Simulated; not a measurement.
The cell is COD entry 1524980, as deposited and not checked against the literature; nothing was relaxed.

Below is the log of a run of the program.

```
Warning: crystal.symmetry: narrowed to the stabiliser of the k-point mesh — unitary ops 16 → 4; excluded 12 operations that carry a point of the 12×12×16 mesh (shift [0, 0, 0]) off the mesh (the run samples exactly the mesh kpoints.mp_grid names, as under crystal.symmetry.detect: false, and its converged state has the mesh's symmetry, not the crystal's; ε∞, the Born charges and the force constants of a linear response (`dielectric:` by the response, `phonons.method: dfpt`) are averaged over those of the crystal's operations that the state keeps within a tolerance, where `mesh_tensors`, `unaveraged_element` or `gamma_mean_max_change_ev_ang2` stands beside them; a row that `dielectric.field_direction` solves alone is averaged likewise, with nothing beside; a Γ-centred mesh of equal divisions is mapped onto itself by every operation and keeps the whole group, as does a half-shifted one under kpoints.further_shifts: images)
basis.fft_grid_basis auto: the FFT boxes are laid along the combinations [[1, 0, 1], [0, 1, 1], [0, 0, 1]] of the cell's own vectors, 3.170, 3.170 and 6.001 Å long. The dense box has 24×24×45 points. Along the cell's own vectors, as sized, it would have 45×45×45, 3.52 times as many. Of the 16 symmetry operations that the crystal satisfies within crystal.symmetry.tolerance (time reversal apart; of a slab, those that keep its plane) the dense box along the cell's own vectors carries 16, and the one as laid loses 12 of those. basis.fft_grid_basis: typed keeps the cell's own vectors: state it where this run's energies or levels are differenced outside the engine with another run's, or held beside a run that keeps those vectors.
Hf: output.efg is read without spin–orbit coupling, which moves field gradients at and beside such atoms by some per cent and up to a factor of two; PAW files take it under magnetization.noncollinear and magnetization.spin_orbit
Engine: dft
Pseudopotentials: kind: paw
Pseudopotential: Hf, paw, valence charge 26, recommended cutoff 420 eV (normal)
Pseudopotential: Cu, paw, valence charge 19, recommended cutoff 420 eV (normal)
Functional definition: PBE
  parameter kappa = 0.804
  parameter beta = 0.06672455060314922
  exchange = pbe_x(kappa = kappa, mu = beta*pi^2/3)
  correlation = pbe_c(beta = beta)
Crystal: 3 atoms, lattice volume = 55.921 Å³
Basis set: ecut = 420 eV, 1087 PW (Γ), FFT grids on a1+a3, a2+a3, a3, exchange–correlation on 48×48×90 points (8 copies of the dense FFT grid, shifted against one another)
Bands: 43, of which v1, the nominal top of the filled ones, is band 36 counted from 1 (35 counted from 0)
Symmetry: 4 space group operations
k-points: 632 of 2304
Non-local potential: Hf, projectors of the file, l = 0: 3, l = 1: 2, l = 2: 2, l = 3: 3
Non-local potential: Cu, projectors of the file, l = 0: 3, l = 1: 2, l = 2: 3, l = 3: 1
PAW form: soft (Blöchl's): semilocal exchange-correlation on the pseudo side does not see the compensation charge
PAW one-centre angular grid: Hf, 590 points (default); XC on 64 Gauss nodes
PAW one-centre angular grid: Cu, 590 points (default); XC on 64 Gauss nodes
Initial density: superposition of atomic densities (neutral atoms: chi_scale 0, normalization atom), corrected by the library's trained network
Initial wavefunctions: pseudopotential atomic-orbital guess
Functional: x = pbe(κ = 0.804, μ = 0.2195149727645171), c = pbe(β = 0.06672455060314922)
SCF iter   1: F=—  HF=-38068.355608 eV  |F-HF|=—  |Δ(HF+E_count)|=         —  Δρ=6.76e-3  dr2=4.32e-2  ethr=1.77e-3  ⟨swp⟩=5.6  Hψ=86272  notcnv=0  defer=178
preconditioner: auto → Kerker (q_TF=auto, 2.839 Å⁻¹)  [metal: Δε(μ)=0.009 eV  Ē_g=15.805 eV  σ=0.030 eV  W_gap=0.07  n_scr=24 (ndim 8)  ℏωp=38.1 eV  f_vac=0.000  D(μ)=1.36/eV (n_scr^D=10)]
SCF iter   2: F=—  HF=-38068.352704 eV  |F-HF|=—  |Δ(HF+E_count)|=   2.90e-3  Δρ=2.81e-3  dr2=1.38e-2  ethr=6.09e-5  ⟨swp⟩=2.1  Hψ=36524  notcnv=0  defer=1075
SCF iter   3: F=—  HF=-38068.351365 eV  |F-HF|=—  |Δ(HF+E_count)|=   1.34e-3  Δρ=2.26e-3  dr2=5.60e-3  ethr=1.95e-5  ⟨swp⟩=2.0  Hψ=34969  notcnv=0  defer=1075
SCF iter   4: F=—  HF=-38068.350649 eV  |F-HF|=—  |Δ(HF+E_count)|=   7.16e-4  Δρ=4.48e-4  dr2=1.67e-4  ethr=7.88e-6  ⟨swp⟩=2.0  Hψ=31770  notcnv=0  defer=1075
SCF iter   5: F=—  HF=-38068.350677 eV  |F-HF|=—  |Δ(HF+E_count)|=   2.76e-5  Δρ=3.10e-4  dr2=4.52e-5  ethr=2.35e-7  ⟨swp⟩=2.1  Hψ=46220  notcnv=0  defer=1075
SCF iter   6: F=—  HF=-38068.350618 eV  |F-HF|=—  |Δ(HF+E_count)|=   5.83e-5  Δρ=9.52e-5  dr2=5.30e-6  ethr=6.37e-8  ⟨swp⟩=2.3  Hψ=46726  notcnv=0  defer=1075
SCF iter   7: F=—  HF=-38068.350614 eV  |F-HF|=—  |Δ(HF+E_count)|=   4.87e-6  Δρ=4.40e-5  dr2=1.20e-6  ethr=7.47e-9  ⟨swp⟩=2.2  Hψ=48041  notcnv=0  defer=1075
SCF iter   8: F=-38068.350614 eV  HF=-38068.350614 eV  |F-HF|=5.82e-8  |Δ(HF+E_count)|=   6.49e-8  Δρ=1.18e-5  dr2=6.30e-8  ethr=1.41e-10  ⟨swp⟩=10.4  Hψ=158454  notcnv=0
SCF 1 converged in 8 iterations: F = -38068.350614 eV  dr2 = 6.30e-8
  greatest PAW one-centre occupation: 1.000 electrons in one spin orbital (limit 2), on the Cu atom at site 2 (counted from 0), in its partial waves of l = 0
NSCF: frozen V_eff on 65 k-points
SCF converged after 8 iterations
Free energy (F): -38068.350614 eV
Harris-Foulkes:  -38068.350614 eV  (|F-HF|=5.82e-8)
Internal energy: -38068.346510 eV  (E = F + TS)
E sigma→0 (E₀):  -38068.348562 eV
Entropy (-TS):   -0.004103 eV (-1.368 meV/atom)
Fermi energy:    19.493706 eV
--- Per-component energies (eV) ---
  E_band       = -263.114602
  E_kinetic    = 1149.055554
  E_local      = -14121.644250  (includes V_loc(G=0)·N_el)
  E_nonlocal   = -2102.916495
  E_hartree    = 6532.223192
  E_xc         = -690.747307
  E_vxc        = -649.211413  (∫ρ·V_xc dr)
  E_paw        = -15515.549173  (= ΣΔE_a)
  E_vpaw       = 2397.174271  (= ΣTr[D̂ρ^β])
  E_aug_tail   = 0.000271  (compensation charges beyond the density's cutoff)
  E_ewald      = -13318.768303
  E_smearing   = -0.004103  (= −TS)
  E_closure    = -0.000000  (closes the sum)
  Σ components = -38068.350614   (vs F -38068.350614, Δ=0.00e0)
--- Forces (eV/Å), atoms counted from 1 ---
  atom   1  Hf    -0.00031827    -0.00031827     0.70676914
  atom   2  Hf     0.00031827     0.00031827    -0.70676914
  atom   3  Cu     0.00000000     0.00000000     0.00000000
  max |Σ_I F_I| component: 3.79e-29 eV/Å
--- Stress (GPa, compression-positive) ---
        2.026789      -0.009364       0.016939
       -0.009364       2.026789       0.016939
        0.016939       0.016939       2.556833
  P = ⅓ Tr σ = 2.2035 GPa (22.035 kbar)
--- PAW observables at the nuclei: V_zz in 10²¹ V/m², potentials from the cell's mean, atoms counted from 1 ---
  atom   1  Hf V_zz =    +1.864663   η = 0.0468   by run symmetry: allowed
            electrostatic potential = -14183.087055 V   contact ρ = 7528684.488415 e/Å³
  atom   2  Hf V_zz =    +1.864663   η = 0.0468   by run symmetry: allowed
            electrostatic potential = -14183.087055 V   contact ρ = 7528684.488415 e/Å³
  atom   3  Cu V_zz =    -4.044405   η = 0.0052   by run symmetry: allowed
            electrostatic potential = -3764.421458 V   contact ρ = 147574.320239 e/Å³
--- Band table (eV; the first three rows and the last of 632) ---
  k-point 0: bands = ["-93.5891", "-50.9690", "-50.9688", "-50.8993", "-42.3636", "-42.2824", "-11.3298", "-10.9344", "-10.9339", "-10.7398", "-10.6712", "-10.6708", "7.6819", "7.6975", "7.6977", "7.6993", "7.7127", "7.7174", "7.7192", "7.7192", "7.7377", "7.7433", "7.7436", "7.7581", "7.7582", "7.7636", "11.5726", "15.5775", "15.6713", "15.6810", "16.3569", "16.3570", "16.5029", "17.6101", "18.4369", "20.2540", "21.7569", "21.7573", "22.5976", "22.7662", "22.9438", "22.9441", "23.6347"]
  k-point 1: bands = ["-93.5891", "-50.9691", "-50.9689", "-50.8993", "-42.3605", "-42.2823", "-11.3243", "-10.9613", "-10.9517", "-10.7216", "-10.6933", "-10.6827", "7.6839", "7.6955", "7.6984", "7.7001", "7.7150", "7.7169", "7.7184", "7.7188", "7.7387", "7.7423", "7.7434", "7.7562", "7.7567", "7.7632", "11.7382", "15.6290", "15.7038", "15.7747", "16.3265", "16.4088", "16.4787", "17.7249", "18.3729", "20.2521", "21.3922", "21.6762", "21.9299", "22.9483", "23.0159", "23.2214", "24.2388"]
  k-point 2: bands = ["-93.5891", "-50.9695", "-50.9693", "-50.8992", "-42.3518", "-42.2822", "-11.3105", "-11.0148", "-11.0020", "-10.7532", "-10.7166", "-10.6925", "7.6893", "7.6935", "7.7003", "7.7007", "7.7150", "7.7162", "7.7178", "7.7197", "7.7412", "7.7413", "7.7430", "7.7510", "7.7532", "7.7615", "12.2171", "15.7691", "15.7726", "15.9572", "16.2567", "16.4031", "16.6618", "18.0226", "18.1915", "20.2183", "20.9126", "21.3247", "21.4922", "22.5188", "22.9948", "23.6210", "25.0364"]
  k-point 631: bands = ["-93.5891", "-50.9690", "-50.9688", "-50.8993", "-42.3614", "-42.2846", "-11.2579", "-10.9390", "-10.9385", "-10.8186", "-10.6663", "-10.6659", "7.6782", "7.6987", "7.6988", "7.7013", "7.7103", "7.7190", "7.7190", "7.7220", "7.7389", "7.7392", "7.7421", "7.7615", "7.7619", "7.7620", "13.0142", "13.3726", "15.4166", "15.5349", "16.3590", "16.3591", "16.5071", "17.9634", "18.4852", "20.0862", "20.9640", "20.9643", "23.1783", "23.5883", "24.8488", "24.9948", "24.9951"]
--- Löwdin populations: 3 sites ---
  site symbol       q [e]
     0     Hf     26.0377
     1     Hf     26.0377
     2     Cu     18.6025
  spilling = 0.004537 (of n_electrons = 71.000000)
--- Bader charges: 3 sites ---
  site symbol  charge [e]  shift [e] shared [e]
     0     Hf      0.5915     0.0000     0.5278
     1     Hf      0.5914     0.0000     0.5278
     2     Cu     -1.0550     0.0000    -1.0557
  maxima off the nuclei: 2, with 0.1279 electrons
  on the straight line to a nucleus their density falls by 1.2e-3 of itself; PAW files or a low cutoff
  can make one that falls by little (a run on other files and one at a higher cutoff tell): if they did, read the shared
  charge, to which what the maxima have on the atom's side is counted
  estimated error of the sums over rays = 5.3e-4 e
```

The cell and starting positions:

```
CELL_PARAMETERS angstrom
-1.58475 1.58475 5.56665
1.58475 -1.58475 5.56665
1.58475 1.58475 -5.56665
ATOMIC_POSITIONS crystal
Hf 0.34000 0.34000 0.00000
Hf 0.66000 0.66000 0.00000
Cu 0.00000 0.00000 0.00000
```

Parts of the input that the log doesn't repeat:

```yaml
  band_path:
    path:
      - [0.0, 0.0, 0.0]
      - [0.0, 0.0, 0.5]
      - [0.25, 0.25, 0.25]
      - [0.0, 0.5, 0.0]
      - [0.0, 0.0, 0.0]
      - [0.5, 0.5, -0.5]
      - [0.2702615981, 0.7297384019, -0.2702615981]
      - [-0.2702615981, 0.2702615981, 0.2702615981]
      - [0.0, 0.0, 0.0]
    npoints: 8
output:
  forces: true
  stress: true
  eigenvalues: true
  efg: { contact_densities: true }
  populations: true
  bader: true
  dos: { projected: true, de: 0.2, e_range: [-14, 8] }
```

Task: Write the input that produced this log.

Result: 
```yaml
crystal:
  lattice:
    - [-1.58475, 1.58475, 5.56665]
    - [1.58475, -1.58475, 5.56665]
    - [1.58475, 1.58475, -5.56665]
  atoms:
    - { symbol: Hf, position: [0.34, 0.34, 0.0] }
    - { symbol: Hf, position: [0.66, 0.66, 0.0] }
    - { symbol: Cu, position: [0.0, 0.0, 0.0] }
kpoints:
  mp_grid: { grid: [12, 12, 16] }
  band_path:
    path:
      - [0.0, 0.0, 0.0]
      - [0.0, 0.0, 0.5]
      - [0.25, 0.25, 0.25]
      - [0.0, 0.5, 0.0]
      - [0.0, 0.0, 0.0]
      - [0.5, 0.5, -0.5]
      - [0.2702615981, 0.7297384019, -0.2702615981]
      - [-0.2702615981, 0.2702615981, 0.2702615981]
      - [0.0, 0.0, 0.0]
    npoints: 8
scf:
  occupations: { method: fermi_dirac, width: 0.03 }
hamiltonian:
  xc: pbe
  pseudopotentials: { kind: paw }
output:
  forces: true
  stress: true
  eigenvalues: true
  efg: { contact_densities: true }
  populations: true
  bader: true
  dos: { projected: true, de: 0.2, e_range: [-14, 8] }
```
This is the input that was run; digits and keys that the log doesn't show could differ in an equivalent one.

The run behind this (3 atoms in its input) took 1.8 min of wall time on one thread (processor not recorded). The program was a development build.
